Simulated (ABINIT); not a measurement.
The system is NbC (Niobocarbide).

```
Nb C
1.0
     0.00000    2.23455    2.23455
     2.23455    0.00000    2.23455
     2.23455    2.23455    0.00000
Nb C
1 1
Direct
  0.00000 0.00000 0.00000
  0.50000 0.50000 0.50000
```

Base run:

* Program: ABINIT 10.8.3 (patched build)
* Functional: r2SCAN
* Potentials or basis: unnamed-code PAW PBE default generated set, frozen core
* Cutoff: 490 eV
* k mesh: 10 × 10 × 10
* Occupations: fermi-dirac, width 0.05 eV
* Spin: no spin polarisation

Its results: band gap on the k mesh none (metal or under the smearing width); pressure 2.4 GPa.

Question: The run is repeated on the same cell with these changes: potentials or basis from unnamed-code PAW PBE default generated set, frozen core to PseudoDojo NC SR PBE v0.4.1 standard; cutoff from 490 eV to 1333 eV. What comes out?

Answer: Band gap on the k mesh none (metal or under the smearing width); pressure 1.2 GPa.

Caveats: the PAW data sets were made with another functional, which shifts forces and pressure a little (some runs); the atomic spheres overlap (some runs); a meta-GGA on potentials with a model core is unreliable (some runs); the potentials were made for another functional, which shifts forces and pressure (some runs).

Timing: of two timed runs behind this (r2SCAN band structure; inputs of 2 atoms), the shorter took 70 s of wall time and the longer 7.6 min, on 4 MPI ranks of Intel Xeon Platinum 8259CL (Skylake/Cascade Lake). Launch command: `mpirun --bind-to none -np 4 abinit run.abi > log 2>&1`. The hosts were shared, so the times are rough.
